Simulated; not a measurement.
Geometry optimisation: input, command and trajectory.

```yaml
crystal:
  lattice:
    - [6.9796558243, 0.0, 0.0]
    - [-3.4898279122, 6.0445592535, 0.0]
    - [0.0, 0.0, 5.872783]
  atoms:
    - { symbol: Rb, position: [0.66666667, 0.33333333, 0.25] }
    - { symbol: Rb, position: [0.33333333, 0.66666667, 0.75] }
    - { symbol: Fe, position: [0.0, 0.0, 0.5], spin: 3.64 }
    - { symbol: Fe, position: [0.0, 0.0, 0.0], spin: 3.64 }
    - { symbol: Cl, position: [0.297995, 0.1489975, 0.75], spin: 0.14 }
    - { symbol: Cl, position: [0.702005, 0.8510025, 0.25], spin: 0.14 }
    - { symbol: Cl, position: [0.8510025, 0.1489975, 0.75], spin: 0.14 }
    - { symbol: Cl, position: [0.1489975, 0.8510025, 0.25], spin: 0.14 }
    - { symbol: Cl, position: [0.8510025, 0.702005, 0.75], spin: 0.14 }
    - { symbol: Cl, position: [0.1489975, 0.297995, 0.25], spin: 0.14 }
basis:
  ecutwfc: 420
kpoints:
  mp_grid: { grid: [3, 3, 4] }
hamiltonian:
  xc: pbe
scf:
  occupations: { method: gaussian, width: 0.1 }
  lower_state_search: "off"
output:
  forces: true
  stress: true
  eigenvalues: true
  populations: true
magnetization:
  spin_polarized: true
relax:
  adjacent_minimum: "off"
  f_tol: 0.04
  max_steps: 70
  cell: { stress_tol: 0.4 }
```

```bash
dft run input.yaml --threads 1 --pin off --max-ram 2560MiB --backend cpu --events-out ev --progress --plain --runs-dir out
```

All numbers below come from an electronic-structure code, DFT PBE, scalar-relativistic, plane waves, PAW.

Of 4 frames 4 are shown, positions in Å and forces in eV/Å; the SCF threshold varies from step to step. Steps run on the plane waves of an earlier cell, with a Pulay correction in the pressure. The basis is chosen afresh for the last frame, the zero of the energies, and at times for earlier ones too; energy and pressure step there, also at an unchanged geometry.

```xyz
10
Lattice="6.9797 0.0000 0.0000 -3.4898 6.0446 0.0000 0.0000 0.0000 5.8728" Properties=species:S:1:pos:R:3:forces:R:3 pbc="T T T" step=1 free_energy_over_end_meV_per_atom=101.56 pressure_GPa=6.78
Rb    3.4898    2.0149    1.4682    0.0000    0.0000    0.0000
Rb    0.0000    4.0297    4.4046    0.0000    0.0000    0.0000
Fe    0.0000    0.0000    2.9364    0.0000    0.0000    0.0000
Fe    0.0000    0.0000    0.0000    0.0000    0.0000    0.0000
Cl    1.5599    0.9006    4.4046    1.5570    0.8989    0.0000
Cl    1.9299    5.1439    1.4682   -1.5570   -0.8989    0.0000
Cl    5.4197    0.9006    4.4046   -1.5570    0.8989    0.0000
Cl   -1.9299    5.1439    1.4682    1.5570   -0.8989    0.0000
Cl    3.4898    4.2433    4.4046    0.0000   -1.7979    0.0000
Cl    0.0000    1.8012    1.4682    0.0000    1.7979    0.0000
10
Lattice="7.0553 0.0000 0.0000 -3.5276 6.1101 0.0000 0.0000 0.0000 5.9019" Properties=species:S:1:pos:R:3:forces:R:3 pbc="T T T" step=2 free_energy_over_end_meV_per_atom=20.33 pressure_GPa=2.74
Rb    3.5276    2.0367    1.4755    0.0000    0.0000    0.0000
Rb    0.0000    4.0734    4.4264    0.0000    0.0000    0.0000
Fe    0.0000    0.0000    2.9510    0.0000    0.0000    0.0000
Fe    0.0000    0.0000    0.0000    0.0000    0.0000    0.0000
Cl    1.6515    0.9535    4.4264    0.5969    0.3446    0.0000
Cl    1.8761    5.1566    1.4755   -0.5969   -0.3446    0.0000
Cl    5.4038    0.9535    4.4264   -0.5969    0.3446    0.0000
Cl   -1.8761    5.1566    1.4755    0.5969   -0.3446    0.0000
Cl    3.5276    4.2031    4.4264    0.0000   -0.6893    0.0000
Cl    0.0000    1.9070    1.4755    0.0000    0.6893    0.0000
10
Lattice="7.2241 0.0000 0.0000 -3.6120 6.2562 0.0000 0.0000 0.0000 5.8166" Properties=species:S:1:pos:R:3:forces:R:3 pbc="T T T" step=3 free_energy_over_end_meV_per_atom=0.14 pressure_GPa=0.24
Rb    3.6120    2.0854    1.4541    0.0000    0.0000    0.0000
Rb    0.0000    4.1708    4.3624    0.0000    0.0000    0.0000
Fe    0.0000    0.0000    2.9083    0.0000    0.0000    0.0000
Fe    0.0000    0.0000    0.0000    0.0000    0.0000    0.0000
Cl    1.7342    1.0012    4.3624    0.0114    0.0066    0.0000
Cl    1.8779    5.2550    1.4541   -0.0114   -0.0066    0.0000
Cl    5.4899    1.0012    4.3624   -0.0114    0.0066    0.0000
Cl   -1.8779    5.2550    1.4541    0.0114   -0.0066    0.0000
Cl    3.6120    4.2538    4.3624    0.0000   -0.0131    0.0000
Cl    0.0000    2.0025    1.4541    0.0000    0.0131    0.0000
10
Lattice="7.2241 0.0000 0.0000 -3.6120 6.2562 0.0000 0.0000 0.0000 5.8166" Properties=species:S:1:pos:R:3:forces:R:3 pbc="T T T" step=4 free_energy_over_end_meV_per_atom=0.00 pressure_GPa=0.24
Rb    3.6120    2.0854    1.4541    0.0000    0.0000    0.0000
Rb    0.0000    4.1708    4.3624    0.0000    0.0000    0.0000
Fe    0.0000    0.0000    2.9083    0.0000    0.0000    0.0000
Fe    0.0000    0.0000    0.0000    0.0000    0.0000    0.0000
Cl    1.7342    1.0012    4.3624    0.0112    0.0065    0.0000
Cl    1.8779    5.2550    1.4541   -0.0112   -0.0065    0.0000
Cl    5.4899    1.0012    4.3624   -0.0112    0.0065    0.0000
Cl   -1.8779    5.2550    1.4541    0.0112   -0.0065    0.0000
Cl    3.6120    4.2538    4.3624    0.0000   -0.0129    0.0000
Cl    0.0000    2.0025    1.4541    0.0000    0.0129    0.0000
```

It took 27 s on 1 thread of AMD EPYC 9R45 96-Core Processor (Zen 5), on a shared host, peak memory 0.73 GiB.

The k mesh is coarse. Moments started parallel, and an antiferromagnetic order may lie lower.